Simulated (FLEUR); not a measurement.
# TiTeSe (P3m1) in FLEUR: a series of runs

One crystal, TiTeSe, is run at these levels: LDA; tasks: band structure, equation of state.

Program: FLEUR MaX-R8.1 (later development tree). These are calculated values, not measurements. Logs are shortened: lines on timing, memory, paths and dates and some standing lists are left out, and cuts for length are marked.

## Step 1: The crystal as given

Symmetry: P3m1, No. 156, trigonal system. The conventional cell has a = 3.685 Å, b = 3.685 Å, c = 6.635 Å, α = 90.00°, β = 90.00°, γ = 120.00°. Around Te (site symmetry 3m) lie 3 Ti at 2.79 Å. Around Se (site symmetry 3m) lie 3 Ti at 2.54 Å. Around Ti (site symmetry 3m) lie 3 Se at 2.54 Å and 3 Te at 2.79 Å.

The cell comes from a database or a generator and needn't be the stable form of this composition.

## Step 2: Band structure, LDA

Contents of inp.xml:

```xml
<?xml version="1.0" encoding="UTF-8" standalone="no"?>
<fleurInput fleurInputVersion="0.39">
   <comment>
      TiTeSe                                                                                              
   </comment>
   <calculationSetup>
      <cutoffs Kmax="4.41" Gmax="13.7" GmaxXC="13.7" numbands="0"/>
      <scfLoop itmax="60" minDistance="0.00001" maxIterBroyd="15" imix="Anderson" alpha="0.05" precondParam="0.0" spinf="2.0" sdNocoIR="T"/>
      <coreElectrons ctail="T" frcor="F" kcrel="0" coretail_lmax="0"/>
      <xcFunctional name="vwn" relativisticCorrections="F"/>
      <magnetism jspins="1"/>
      <soc l_soc="F" theta="0.0" phi="0.0" spav="F"/>
      <expertModes spex="0" secvar="F"/>
      <geometryOptimization l_f="F" forcealpha="1.0" forcemix="BFGS" epsdisp="0.00001" epsforce="0.00001"/>
      <ldaU l_linMix="F" mixParam="0.05" spinf="1.0"/>
   </calculationSetup>
   <cell>
      <bzIntegration valenceElectrons="50.0" mode="hist" fermiSmearingEnergy="0.00183747">
         <kPointListSelection listName="default-1"/>
         <!-- k-points included here -->
         <xi:include xmlns:xi="http://www.w3.org/2001/XInclude" href="kpts.xml"> </xi:include>
      </bzIntegration>
      <!-- symmetry operations included here -->
      <xi:include xmlns:xi="http://www.w3.org/2001/XInclude" href="sym.xml"> </xi:include>
      <bulkLattice scale="1.0">
[... 52 lines left out ...]
         <lo type="SCLO" l="1" n="3" eDeriv="1"/>
         <lo type="SCLO" l="2" n="3" eDeriv="2"/>
         <lo type="SCLO" l="3" n="4" eDeriv="2"/>
      </species>
   </atomSpecies>
   <atomGroups>
      <atomGroup species="Tellurium (Te)">
         <relPos label="                   1">-1.000/3.000 1.000/3.000 .2516679400</relPos>
         <force calculate="T" relaxXYZ="TTT"/>
      </atomGroup>
      <atomGroup species="Selenium (Se)">
         <relPos label="                   2">1.000/3.000 -1.000/3.000 -.2303823200</relPos>
         <force calculate="T" relaxXYZ="TTT"/>
      </atomGroup>
      <atomGroup species="Titanium (Ti)">
         <relPos label="                   3">.0000000000 .0000000000 -.0212846100</relPos>
         <force calculate="T" relaxXYZ="TTT"/>
      </atomGroup>
   </atomGroups>
   <output dos="F" band="F" slice="F">
      <checks vchk="F" cdinf="F"/>
      <bandDOS minEnergy="-.5*Htr" maxEnergy="0.5*Htr" sigma="0.015" storeEVData="T"/>
      <vacuumDOS vacdos="F" integ="F" star="F" nstars="0" locx1="0.0" locy1="0.0" locx2="0.0" locy2="0.0" nstm="0" tworkf="0.0"/>
      <unfoldingBand unfoldBand="F" supercellX="1" supercellY="1" supercellZ="1"/>
      <plotting iplot="0" polar="F">
         <plot TwoD="T" vec1="  1.0  0.0  0.0" vec2="  0.0  1.0  0.0" vec3="  0.0  0.0  1.0" zero="  0.0  0.0  0.0" file="plot"/>
      </plotting>
      <chargeDensitySlicing numkpt="0" minEigenval="0.0" maxEigenval="0.0" nnne="0" pallst="F"/>
      <specialOutput eonly="F"/>
      <moessbauerParams electricFieldGradient="T" isomerShift="T" coreHyperfine="T" valenceHyperfine="T"/>
      <magneticCircularDichroism mcd="F" energyLo="-10.0" energyUp="0.0"/>
   </output>
  <!-- We include the file relax.xml here to enable relaxations (see documentation) -->
  <xi:include xmlns:xi="http://www.w3.org/2001/XInclude" href="relax.xml"> <xi:fallback/> </xi:include>
</fleurInput>
```

Contents of crystal.txt:

```
TiTeSe
&input cartesian=F /
3.6851279116  0.0000000000  0.0000000000
-1.8425639558  3.1914143876  0.0000000000
0.0000000000  0.0000000000  6.6347506049
1.8897261246
1.0 1.0 1.0

3
52 0.6666666667  0.3333333333  0.2516679400
34 0.3333333334  0.6666666666  0.7696176800
22 0.0000000000  0.0000000000  0.9787153900

&kpt div1=8 div2=8 div3=4 gamma=T /
```

Contents of inp.xml (bands):

```
<?xml version="1.0" encoding="UTF-8" standalone="no"?>
<fleurInput fleurInputVersion="0.39">
   <comment>
      TiTeSe                                                                                              
   </comment>
   <calculationSetup>
      <cutoffs Kmax="4.41" Gmax="13.7" GmaxXC="13.7" numbands="0"/>
      <scfLoop itmax="60" minDistance="0.00001" maxIterBroyd="15" imix="Anderson" alpha="0.05" precondParam="0.0" spinf="2.0" sdNocoIR="T"/>
      <coreElectrons ctail="T" frcor="F" kcrel="0" coretail_lmax="0"/>
      <xcFunctional name="vwn" relativisticCorrections="F"/>
      <magnetism jspins="1"/>
      <soc l_soc="F" theta="0.0" phi="0.0" spav="F"/>
      <expertModes spex="0" secvar="F"/>
      <geometryOptimization l_f="F" forcealpha="1.0" forcemix="BFGS" epsdisp="0.00001" epsforce="0.00001"/>
      <ldaU l_linMix="F" mixParam="0.05" spinf="1.0"/>
   </calculationSetup>
   <cell>
      <bzIntegration valenceElectrons="50.0" mode="hist" fermiSmearingEnergy="0.00183747">
         <kPointListSelection listName="path-1"/>
         <!-- k-points included here -->
         <xi:include xmlns:xi="http://www.w3.org/2001/XInclude" href="kpts.xml"> </xi:include>
      </bzIntegration>
      <!-- symmetry operations included here -->
      <xi:include xmlns:xi="http://www.w3.org/2001/XInclude" href="sym.xml"> </xi:include>
      <bulkLattice scale="1.0">
         <bravaisMatrix>
[... 51 lines left out ...]
         <lo type="SCLO" l="1" n="3" eDeriv="1"/>
         <lo type="SCLO" l="2" n="3" eDeriv="2"/>
         <lo type="SCLO" l="3" n="4" eDeriv="2"/>
      </species>
   </atomSpecies>
   <atomGroups>
      <atomGroup species="Tellurium (Te)">
         <relPos label="                   1">-1.000/3.000 1.000/3.000 .2516679400</relPos>
         <force calculate="T" relaxXYZ="TTT"/>
      </atomGroup>
      <atomGroup species="Selenium (Se)">
         <relPos label="                   2">1.000/3.000 -1.000/3.000 -.2303823200</relPos>
         <force calculate="T" relaxXYZ="TTT"/>
      </atomGroup>
      <atomGroup species="Titanium (Ti)">
         <relPos label="                   3">.0000000000 .0000000000 -.0212846100</relPos>
         <force calculate="T" relaxXYZ="TTT"/>
      </atomGroup>
   </atomGroups>
   <output dos="F" band="T" slice="F">
      <checks vchk="F" cdinf="F"/>
      <bandDOS minEnergy="-.5*Htr" maxEnergy="0.5*Htr" sigma="0.015" storeEVData="T"/>
      <vacuumDOS vacdos="F" integ="F" star="F" nstars="0" locx1="0.0" locy1="0.0" locx2="0.0" locy2="0.0" nstm="0" tworkf="0.0"/>
      <unfoldingBand unfoldBand="F" supercellX="1" supercellY="1" supercellZ="1"/>
      <plotting iplot="0" polar="F">
         <plot TwoD="T" vec1="  1.0  0.0  0.0" vec2="  0.0  1.0  0.0" vec3="  0.0  0.0  1.0" zero="  0.0  0.0  0.0" file="plot"/>
      </plotting>
      <chargeDensitySlicing numkpt="0" minEigenval="0.0" maxEigenval="0.0" nnne="0" pallst="F"/>
      <specialOutput eonly="F"/>
      <moessbauerParams electricFieldGradient="T" isomerShift="T" coreHyperfine="T" valenceHyperfine="T"/>
      <magneticCircularDichroism mcd="F" energyLo="-10.0" energyUp="0.0"/>
   </output>
  <!-- We include the file relax.xml here to enable relaxations (see documentation) -->
  <xi:include xmlns:xi="http://www.w3.org/2001/XInclude" href="relax.xml"> <xi:fallback/> </xi:include>
</fleurInput>
```

Potentials or basis: all-electron, FLAPW.

Run with:

```
$ inpgen -f crystal.txt -profile fastHighL
$ # inp.xml edited to the form shown
$ fleur_MPI
$ fleur_MPI   # second run, on inp.xml (bands)
```

The program printed:

```text
Welcome to FLEUR        (www.flapw.de)
      MaX-Release 8.1          (www.max-centre.eu)

 ========== k-point set info ==========
 Selected k-point list: default-1
 k-point list type: mesh
 8 x 8 x 4
 Number of k points: 35

 ------------Calculation Setup---------------------------
 Number of MPI-tasks      :            1
 Number of PE/node        :            1
 Number of OMP-threads    :            1
 Most efficient MPI parallelization for:
           1           5           7          35
 Additional eigenvalue parallelization possible
 Number of basis functions:          902
 Approximate size of matrices (H+S) per k-point:         0.024 GB
 --------------------------------------------------------
 Iteration:     1   Distance:       7.16385778 me/bohr^3
 Iteration:     2   Distance:       6.59908774 me/bohr^3
 Iteration:     3   Distance:       5.33884075 me/bohr^3
 Iteration:     4   Distance:       2.76089995 me/bohr^3
 Iteration:     5   Distance:       2.26365049 me/bohr^3
 Iteration:     6   Distance:       0.73490632 me/bohr^3
 Iteration:     7   Distance:       1.11979425 me/bohr^3
 Iteration:     8   Distance:       0.27092301 me/bohr^3
 Iteration:     9   Distance:       0.11956586 me/bohr^3
 Iteration:    10   Distance:       0.05887098 me/bohr^3
 Iteration:    11   Distance:       0.01838869 me/bohr^3
 Iteration:    12   Distance:       0.01419545 me/bohr^3
 Iteration:    13   Distance:       0.00241640 me/bohr^3
 Iteration:    14   Distance:       0.00198726 me/bohr^3
 Iteration:    15   Distance:       0.00097990 me/bohr^3
 Iteration:    16   Distance:       0.00069507 me/bohr^3
 Iteration:    17   Distance:       0.00045260 me/bohr^3
 Iteration:    18   Distance:       0.00011269 me/bohr^3
 Iteration:    19   Distance:       0.00005480 me/bohr^3
 Iteration:    20   Distance:       0.00002099 me/bohr^3
 Iteration:    21   Distance:       0.00002753 me/bohr^3
 Iteration:    22   Distance:       0.00000863 me/bohr^3

 ********************************************************************
 Run finished successfully
 Stop message:
   all done
 ********************************************************************
```

It took 11 min on 1 thread of Arm Neoverse V1, shared host; peak memory 0.13 GiB.

Results:

```yaml
Free_energy: -274031.3357 eV
Band_gap_along_the_path: none (metal or under the smearing width)
Valence_electrons_inside_the_program's_atomic_spheres: Te 20.18; Se 14.00; Ti 9.93 (radii Te 2.66, Se 2.22, Ti 2.22 bohr)
```

Levels at the corners of the path, in eV from the Fermi level:
```
point  band 23  band 24  band 25  band 26  band 27  band 28
    Γ    -0.46     0.34     0.34     0.83     0.92     0.92
    M    -2.36    -2.18    -0.91     0.10     1.11     1.40
    K    -2.52    -2.50    -2.09     0.88     1.19     1.39
    Γ    -0.46     0.34     0.34     0.83     0.92     0.92
    A    -2.30     0.33     0.33     0.81     0.81     1.08
    L    -2.43    -1.41    -0.75    -0.06     1.12     1.37
    H    -2.95    -1.97    -1.88     0.86     1.02     1.06
    A    -2.30     0.33     0.33     0.81     0.81     1.08
    L    -2.43    -1.41    -0.75    -0.06     1.12     1.37
    M    -2.36    -2.18    -0.91     0.10     1.11     1.40
    K    -2.52    -2.50    -2.09     0.88     1.19     1.39
    H    -2.95    -1.97    -1.88     0.86     1.02     1.06
```

Core levels (eV from the Fermi level):
| atom | levels |
| --- | --- |
| 1 Te | 1s1/2 -31566.4, 2s1/2 -4835.7, 2p1/2 -4532.8, 2p3/2 -4258.6, 3s1/2 -957.6, 3p1/2 -832.8, 3p3/2 -781.7, 4s1/2 -158.4, 3d3/2 -560.8, 3d5/2 -550.1 |
| 2 Se | 1s1/2 -12473.6, 2s1/2 -1598.1, 2p1/2 -1434.5, 2p3/2 -1392.8, 3s1/2 -206.7, 3p1/2 -150.8, 3p3/2 -144.9 |
| 3 Ti | 1s1/2 -4850.1, 2s1/2 -530.3, 2p1/2 -442.7, 2p3/2 -436.9 |

Caveat: spin-orbit coupling is left out, which moves the levels of the heavy elements.

## Step 3: Equation of state, LDA, 24.45 Å³/atom (volume scaled by 0.94)

Changes to inp.xml since step 2:

```diff
@@ -6,3 +6,3 @@
    <calculationSetup>
-      <cutoffs Kmax="4.41" Gmax="13.7" GmaxXC="13.7" numbands="0"/>
+      <cutoffs Kmax="4.54" Gmax="14.1" GmaxXC="14.1" numbands="0"/>
       <scfLoop itmax="60" minDistance="0.00001" maxIterBroyd="15" imix="Anderson" alpha="0.05" precondParam="0.0" spinf="2.0" sdNocoIR="T"/>
@@ -24,3 +24,3 @@
       <xi:include xmlns:xi="http://www.w3.org/2001/XInclude" href="sym.xml"> </xi:include>
-      <bulkLattice scale="1.0">
+      <bulkLattice scale="0.9795861087">
          <bravaisMatrix>
@@ -34,3 +34,3 @@
       <species name="Tellurium (Te)" element="Te" atomicNumber="52">
-         <mtSphere radius="2.66" gridPoints="879" logIncrement="0.015"/>
+         <mtSphere radius="2.59" gridPoints="879" logIncrement="0.015"/>
          <atomicCutoffs lmax="10" lnonsphr="10"/>
@@ -51,3 +51,3 @@
       <species name="Selenium (Se)" element="Se" atomicNumber="34">
-         <mtSphere radius="2.22" gridPoints="735" logIncrement="0.017"/>
+         <mtSphere radius="2.16" gridPoints="735" logIncrement="0.017"/>
          <atomicCutoffs lmax="9" lnonsphr="9"/>
@@ -66,3 +66,3 @@
       <species name="Titanium (Ti)" element="Ti" atomicNumber="22">
-         <mtSphere radius="2.22" gridPoints="735" logIncrement="0.016"/>
+         <mtSphere radius="2.16" gridPoints="735" logIncrement="0.016"/>
          <atomicCutoffs lmax="9" lnonsphr="9"/>
```

Potentials or basis: all-electron, FLAPW.

Run with:

```
$ inpgen -f crystal.txt -profile fastHighL
$ # inp.xml edited to the form shown
$ fleur_MPI
```

Run time: 9.6 min. Hardware: 1 thread of Arm Neoverse V1, shared host; peak memory 0.13 GiB.

The run converged. Its results:

```
Free energy                                           : -274031.4152 eV
Band gap on the k mesh                                : none (metal or under the smearing width)
Valence electrons inside the program's atomic spheres : Te 20.02; Se 13.84; Ti 9.87 (radii Te 2.59, Se 2.16, Ti 2.16 bohr)
```

## Step 4: Equation of state, LDA, 24.97 Å³/atom (volume scaled by 0.96)

Changes to inp.xml since step 3:

```diff
@@ -24,3 +24,3 @@
       <xi:include xmlns:xi="http://www.w3.org/2001/XInclude" href="sym.xml"> </xi:include>
-      <bulkLattice scale="0.9795861087">
+      <bulkLattice scale="0.9864848297">
          <bravaisMatrix>
```

Run with:

```
$ inpgen -f crystal.txt -profile fastHighL
$ # inp.xml edited to the form shown
$ fleur_MPI
```

It took 9.8 min on 1 thread of Arm Neoverse V1, shared host; peak memory 0.13 GiB.

Results (log left out):

```yaml
Free_energy: -274031.4022 eV
Band_gap_on_the_k_mesh: none (metal or under the smearing width)
Valence_electrons_inside_the_program's_atomic_spheres: Te 20.00; Se 13.83; Ti 9.85 (radii Te 2.59, Se 2.16, Ti 2.16 bohr)
```

## Step 5: Equation of state, LDA, 26.01 Å³/atom

Changes to inp.xml since step 4:

```diff
@@ -24,3 +24,3 @@
       <xi:include xmlns:xi="http://www.w3.org/2001/XInclude" href="sym.xml"> </xi:include>
-      <bulkLattice scale="0.9864848297">
+      <bulkLattice scale="1.0000000000">
          <bravaisMatrix>
```

Run with:

```
$ inpgen -f crystal.txt -profile fastHighL
$ # inp.xml edited to the form shown
$ fleur_MPI
```

Wall time 10 min (1 thread of Arm Neoverse V1, shared host); peak memory 0.14 GiB.

It converged, with:

| Quantity | Value |
| --- | --- |
| Free energy | -274031.3355 eV |
| Band gap on the k mesh | none (metal or under the smearing width) |
| Valence electrons inside the program's atomic spheres | Te 19.97; Se 13.81; Ti 9.81 (radii Te 2.59, Se 2.16, Ti 2.16 bohr) |

## Step 6: Equation of state, LDA, 27.05 Å³/atom (volume scaled by 1.04)

Changes to inp.xml since step 5:

```diff
@@ -24,3 +24,3 @@
       <xi:include xmlns:xi="http://www.w3.org/2001/XInclude" href="sym.xml"> </xi:include>
-      <bulkLattice scale="1.0000000000">
+      <bulkLattice scale="1.0131594038">
          <bravaisMatrix>
```

Potentials or basis: all-electron, FLAPW.

Run with:

```
$ inpgen -f crystal.txt -profile fastHighL
$ # inp.xml edited to the form shown
$ fleur_MPI
```

It took 13 min on 1 thread of Arm Neoverse V1, shared host; peak memory 0.14 GiB.

Results (log left out):

```yaml
Free_energy: -274031.2237 eV
Band_gap_on_the_k_mesh: none (metal or under the smearing width)
Valence_electrons_inside_the_program's_atomic_spheres: Te 19.95; Se 13.79; Ti 9.77 (radii Te 2.59, Se 2.16, Ti 2.16 bohr)
```

## Step 7: Equation of state, LDA, 27.57 Å³/atom (volume scaled by 1.06)

Changes to inp.xml since step 6:

```diff
@@ -24,3 +24,3 @@
       <xi:include xmlns:xi="http://www.w3.org/2001/XInclude" href="sym.xml"> </xi:include>
-      <bulkLattice scale="1.0131594038">
+      <bulkLattice scale="1.0196128224">
          <bravaisMatrix>
```

Run with:

```
$ inpgen -f crystal.txt -profile fastHighL
$ # inp.xml edited to the form shown
$ fleur_MPI
```

It took 14 min on 1 thread of Arm Neoverse V1, shared host; peak memory 0.14 GiB.

It converged, with:

```
Free energy                                           : -274031.1537 eV
Band gap on the k mesh                                : none (metal or under the smearing width)
Valence electrons inside the program's atomic spheres : Te 19.93; Se 13.78; Ti 9.75 (radii Te 2.59, Se 2.16, Ti 2.16 bohr)
```

## Step 8: Equation of state, LDA

Potentials or basis: all-electron, FLAPW.

This step only gathers the single runs of the series.

Results:

- Equilibrium volume: 24.27 Å³/atom (rough: see the caveat)
- Bulk modulus at fixed shape and positions: 78 GPa (rough)

Energy against volume, from the lowest point:
```tsv
volume (Å³/atom)	energy (meV/atom)
24.449	0.00
24.970	4.34
26.010	26.58
27.050	63.85
27.571	87.18
```

Caveat: the minimum lies near or beyond the end of the volumes run; the cell was scaled at fixed shape and fractional positions, which overstates the stiffness of a crystal with free parameters, most of all of layers and chains.
